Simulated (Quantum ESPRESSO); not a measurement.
# GeSe (Fm-3m) in Quantum ESPRESSO: notebook, part 2 of 2

Quantum ESPRESSO 7.5. The steps go on from the part before.

### Step 4. Single point, PBEsol, non-collinear spin, zero start, spin-orbit coupling

Contents of scf.in:

```
&CONTROL
  calculation = 'scf'
  prefix = 'pwscf'
  outdir = './tmp'
  pseudo_dir = './pseudo'
/
&SYSTEM
  ibrav = 0
  nat = 2
  ntyp = 2
  ecutwfc = 86
  nbnd = 44
  occupations = 'smearing'
  smearing = 'fd'
  degauss = 0.00367493
  noncolin = .true.
  lspinorb = .true.
  force_symmorphic = .true.
/
&ELECTRONS
  conv_thr = 4d-10
  electron_maxstep = 120
  mixing_beta = 0.5
/
ATOMIC_SPECIES
Se    78.9710 Se.upf
Ge    72.6300 Ge.upf
CELL_PARAMETERS angstrom
   0.0000000000    2.8084536552    2.8084536552
   2.8084536552    0.0000000000    2.8084536552
   2.8084536552    2.8084536552    0.0000000000
ATOMIC_POSITIONS crystal
Se     0.5000000000    0.5000000000    0.5000000000
Ge     0.0000000000    0.0000000000    0.0000000000
K_POINTS automatic
8 8 8 0 0 0
```

Contents of nscf.in:

```
&CONTROL
  calculation = 'nscf'
  prefix = 'pwscf'
  outdir = './tmp'
  pseudo_dir = './pseudo'
/
&SYSTEM
  ibrav = 0
  nat = 2
  ntyp = 2
  ecutwfc = 86
  nbnd = 230
  occupations = 'fixed'
  noncolin = .true.
  lspinorb = .true.
  force_symmorphic = .true.
/
&ELECTRONS
  conv_thr = 1d-08
  diago_full_acc = .true.
  diago_thr_init = 1d-06
/
ATOMIC_SPECIES
Se    78.9710 Se.upf
Ge    72.6300 Ge.upf
CELL_PARAMETERS angstrom
   0.0000000000    2.8084536552    2.8084536552
   2.8084536552    0.0000000000    2.8084536552
   2.8084536552    2.8084536552    0.0000000000
ATOMIC_POSITIONS crystal
Se     0.5000000000    0.5000000000    0.5000000000
Ge     0.0000000000    0.0000000000    0.0000000000
K_POINTS automatic
4 4 4 0 0 0
```

Potentials or basis: PseudoDojo 0.4 FR PBEsol standard.

Command:

```sh
> OMP_NUM_THREADS=1 pw.x -in scf.in > scf.out
> OMP_NUM_THREADS=1 pw.x -in nscf.in > nscf.out
```

scf.out:

```text
This program is part of the open-source Quantum ESPRESSO suite
     for quantum simulation of materials; please cite
[... 9 lines left out ...]
     --------------------
     sticks:   dense  smooth     PW     G-vecs:    dense   smooth      PW
     Sum        1345    1345    379                32311    32311    5029

     Using Slab Decomposition

     bravais-lattice index     =            0
     lattice parameter (alat)  =       7.5055  a.u.
     unit-cell volume          =     298.9705 (a.u.)^3
     number of atoms/cell      =            2
     number of atomic types    =            2
     number of electrons       =        30.00
     number of Kohn-Sham states=           44
     kinetic-energy cutoff     =      86.0000  Ry
     charge density cutoff     =     344.0000  Ry
     scf convergence threshold =      4.0E-10
     mixing beta               =       0.5000
     number of iterations used =            8  plain     mixing
     Exchange-correlation= PBESOL
                           (   1   4  10   8   0   0   0)
     Non magnetic calculation with spin-orbit

     celldm(1)=   7.505526  celldm(2)=   0.000000  celldm(3)=   0.000000
     celldm(4)=   0.000000  celldm(5)=   0.000000  celldm(6)=   0.000000

     crystal axes: (cart. coord. in units of alat)
               a(1) = (   0.000000   0.707107   0.707107 )
               a(2) = (   0.707107   0.000000   0.707107 )
               a(3) = (   0.707107   0.707107   0.000000 )

     reciprocal axes: (cart. coord. in units 2 pi/alat)
               b(1) = ( -0.707107  0.707107  0.707107 )
               b(2) = (  0.707107 -0.707107  0.707107 )
               b(3) = (  0.707107  0.707107 -0.707107 )

     PseudoPot. # 1 for Se read from file:
     Se.upf
     Pseudo is Norm-conserving + core correction, Zval = 16.0
     Generated using ONCVPSP code by D. R. Hamann
     Using radial grid of 1214 points, 10 beta functions with:
                l(1) =   0
                l(2) =   0
                l(3) =   1
                l(4) =   1
                l(5) =   1
                l(6) =   1
                l(7) =   2
                l(8) =   2
                l(9) =   2
               l(10) =   2

[... 63 lines left out ...]

     starting charge      29.9992, renormalised to      30.0000
     Starting wfcs are   36 randomized atomic wfcs +    8 random wfcs

     Self-consistent Calculation

     iteration #  1     ecut=    86.00 Ry     beta= 0.50
     Davidson diagonalization with overlap
     ethr =  1.00E-02,  avg # of iterations =  4.4

     Threshold (ethr) on eigenvalues was too large:
     Diagonalizing with lowered threshold

     Davidson diagonalization with overlap
     ethr =  7.61E-05,  avg # of iterations =  5.3

     total energy              =    -420.57818311 Ry
     estimated scf accuracy    <       0.02256414 Ry
[... 43 lines left out ...]
     iteration #  8     ecut=    86.00 Ry     beta= 0.50
     Davidson diagonalization with overlap
     ethr =  5.98E-12,  avg # of iterations =  2.0

     End of self-consistent calculation

          k = 0.0000 0.0000 0.0000 (  4015 PWs)   bands (ev):

   -38.3032 -38.3032 -38.3032 -38.3032 -37.4089 -37.4089 -37.4089 -37.4089
   -37.4088 -37.4088 -15.1292 -15.1292 -15.1292 -15.1292 -14.5453 -14.5453
   -14.5446 -14.5446 -14.5446 -14.5446  -4.5825  -4.5825   4.8453   4.8453
     7.7700   7.7700   8.1659   8.1659   8.1659   8.1659  14.1453  14.1453
    14.5449  14.5449  14.5449  14.5449  16.2668  16.2668  16.2668  16.2668
    16.2871  16.2871  18.7110  18.7111
[... 165 lines left out ...]
   -38.3031 -38.3031 -38.3030 -38.3030 -37.4089 -37.4089 -37.4088 -37.4088
   -37.4085 -37.4085 -15.1289 -15.1289 -15.1277 -15.1277 -14.5472 -14.5472
   -14.5442 -14.5442 -14.5403 -14.5403  -2.7327  -2.7327   1.9083   1.9083
     4.3858   4.3858   6.6881   6.6881   7.2824   7.2824  13.7680  13.7680
    14.0098  14.0098  15.5204  15.5204  16.5369  16.5369  20.3912  20.3912
    21.3000  21.3000  23.6914  23.6914

          k =-0.7071 0.0000 0.0000 (  4040 PWs)   bands (ev):

   -38.3031 -38.3031 -38.3030 -38.3030 -37.4089 -37.4089 -37.4088 -37.4088
   -37.4084 -37.4084 -15.1292 -15.1292 -15.1277 -15.1277 -14.5482 -14.5482
   -14.5449 -14.5449 -14.5388 -14.5388  -2.7802  -2.7802   3.0041   3.0041
     3.9113   3.9113   6.0567   6.0567   6.2620   6.2620  13.0489  13.0489
    15.7866  15.7866  16.1360  16.1360  17.2660  17.2660  21.2481  21.2481
    23.4719  23.4719  23.8782  23.8783
[... 48 lines left out ...]
   -38.3031 -38.3031 -38.3031 -38.3031 -37.4089 -37.4089 -37.4088 -37.4088
   -37.4085 -37.4085 -15.1289 -15.1289 -15.1277 -15.1277 -14.5468 -14.5468
   -14.5435 -14.5435 -14.5414 -14.5414  -2.8268  -2.8268   1.6328   1.6328
     5.0423   5.0423   6.0776   6.0776   9.2727   9.2727  11.2987  11.2987
    14.4610  14.4610  15.6731  15.6731  17.5537  17.5537  17.9560  17.9560
    21.5901  21.5901  22.4940  22.4940

          k =-0.7071 0.1768-0.0000 (  4032 PWs)   bands (ev):

   -38.3031 -38.3031 -38.3030 -38.3030 -37.4088 -37.4088 -37.4088 -37.4088
   -37.4085 -37.4085 -15.1290 -15.1290 -15.1278 -15.1278 -14.5477 -14.5477
   -14.5445 -14.5445 -14.5397 -14.5397  -2.7300  -2.7300   2.4103   2.4103
     4.1492   4.1492   5.6803   5.6803   7.4785   7.4785  13.8442  13.8442
    14.0024  14.0024  16.2654  16.2654  16.8842  16.8842  20.5533  20.5533
    22.2888  22.2888  24.6087  24.6103

          k =-0.7071 0.3536 0.0000 (  4056 PWs)   bands (ev):

   -38.3031 -38.3031 -38.3031 -38.3031 -37.4088 -37.4088 -37.4088 -37.4088
   -37.4085 -37.4085 -15.1288 -15.1288 -15.1278 -15.1278 -14.5472 -14.5472
   -14.5435 -14.5435 -14.5410 -14.5410  -2.6766  -2.6766   1.9825   1.9825
     4.7713   4.7713   4.8547   4.8547   9.4142   9.4142  11.4354  11.4354
    15.7489  15.7489  15.8910  15.8910  17.4962  17.4962  17.5768  17.5768
    22.9115  22.9116  23.9092  23.9093

     the Fermi energy is    10.4015 ev

!    total energy              =    -420.58368830 Ry
     estimated scf accuracy    <          2.7E-10 Ry
     smearing contrib. (-TS)   =      -0.00003835 Ry
     internal energy E=F+TS    =    -420.58364995 Ry

     The total energy is F=E-TS. E is the sum of the following terms:
     one-electron contribution =    -203.76375261 Ry
     hartree contribution      =     115.43901473 Ry
     xc contribution           =     -91.02492679 Ry
     ewald contribution        =    -241.23398528 Ry

     convergence has been achieved in   8 iterations

=------------------------------------------------------------------------------=
   JOB DONE.
=------------------------------------------------------------------------------=
```

nscf.out:

```text
This program is part of the open-source Quantum ESPRESSO suite
     for quantum simulation of materials; please cite
         "P. Giannozzi et al., J. Phys.:Condens. Matter 21 395502 (2009);
         "P. Giannozzi et al., J. Phys.:Condens. Matter 29 465901 (2017);
[... 361 lines left out ...]
    91.6386  91.6386  91.6743  91.6743  92.9617  92.9617  92.9668  92.9668
    93.2800  93.2800  93.5226  93.5226  97.1566  97.1566  97.2979  97.2979
    97.7320  97.7320  97.7380  97.7380 100.9744 100.9744

     highest occupied, lowest unoccupied level (ev):    10.2906   10.5112

=------------------------------------------------------------------------------=
   JOB DONE.
=------------------------------------------------------------------------------=
```

It took 6.1 min on 1 thread of Arm Neoverse V1, shared host; peak memory 0.28 GiB.

What came out:

| Quantity | Value |
| --- | --- |
| Band gap on the k mesh, mean-field level | 0.22 eV, direct |

Caveat: the k mesh is coarse (spacing up to 0.48 Å⁻¹), so the values aren't converged. A k mesh can miss the band edges.

### Step 5. Overview

```csv
potentials or basis,spin,k mesh,k mesh of the self-consistent run,mesh quality,gap on the mesh (eV)
PseudoDojo 0.4.1 SR PBEsol standard,off,14 × 14 × 14,14 × 14 × 14,not flagged,0.20
PseudoDojo 0.4.1 SR PBEsol standard,off,4 × 4 × 4,8 × 8 × 8,coarse,0.20
PseudoDojo 0.4 FR PBEsol standard,"non-collinear, zero start, SOC",4 × 4 × 4,8 × 8 × 8,coarse,0.22
```

Alike in all rows: task single point; level PBEsol; cell as given; cutoff (eV) 1170; smearing fixed.

Caveats: some runs use coarse meshes.

Total energies depend on the potentials used, so only differences within one code and one set of settings carry meaning.
